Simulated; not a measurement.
**TiPd3 under changes of volume**

One of the cells (13.936 Å³/atom); the others are scaled copies at fixed shape and fractional positions:

```xyz
4
Lattice="3.8200 0.0000 0.0000 0.0000 3.8200 0.0000 0.0000 0.0000 3.8200" Properties=species:S:1:pos:R:3 pbc="T T T"
Pd    1.9100    1.9100    0.0000
Pd    1.9100    0.0000    1.9100
Pd    0.0000    1.9100    1.9100
Ti    0.0000    0.0000    0.0000
```

| Quantity | Value |
| --- | --- |
| Program | unnamed code |
| Functional | r2SCAN |
| Potentials or basis | built-in PAW |
| Cutoff | 500 eV (not typed: the program's choice for these potentials) |
| k mesh | 7 × 7 × 7 |
| Occupations | fermi-dirac, width 0.05 eV |
| Spin | no spin polarisation |

```csv
volume (Å³/atom),energy over the lowest point (meV/atom),pressure (GPa)
13.100,144.45,31.6
13.378,95.61,24.7
13.657,58.20,18.5
13.936,31.00,13.0
14.214,12.84,8.0
14.493,?,?
14.772,0.00,-0.3
```

**Question.** What does the run at 14.493 Å³/atom give?

**Answer.** Energy over the lowest point 2.81 meV/atom; pressure 3.6 GPa.

Worked out: A Birch-Murnaghan fit of order 3 (a polynomial in V^(-2/3)) to the other rows has its minimum at 14.75 Å³/atom with B0 = V·E''(V) = 196 GPa and B' = 5.2. It gives 2.83 meV/atom at 14.493 Å³/atom, against the run's 2.81, and -dE/dV = 3.6 GPa, against 3.6.

Energies are extrapolated to zero smearing.

Caveats: the PAW data sets come from PBE, with cores solved anew for the run's functional, which leaves a small shift of forces and pressure.

Cost: 7 timed runs behind this (r2SCAN single point; inputs of 4 atoms) took 2.7 to 3.4 s of wall time each (median 3 s), on 2 threads of AMD EPYC 7R13 (Zen 3). Launch command: `dft run input.yaml --threads 2 --pin off --max-ram 5632MiB --backend cpu --events-out ev --progress --plain --runs-dir out`. The hosts were shared, so the times are rough. The program was a development build.
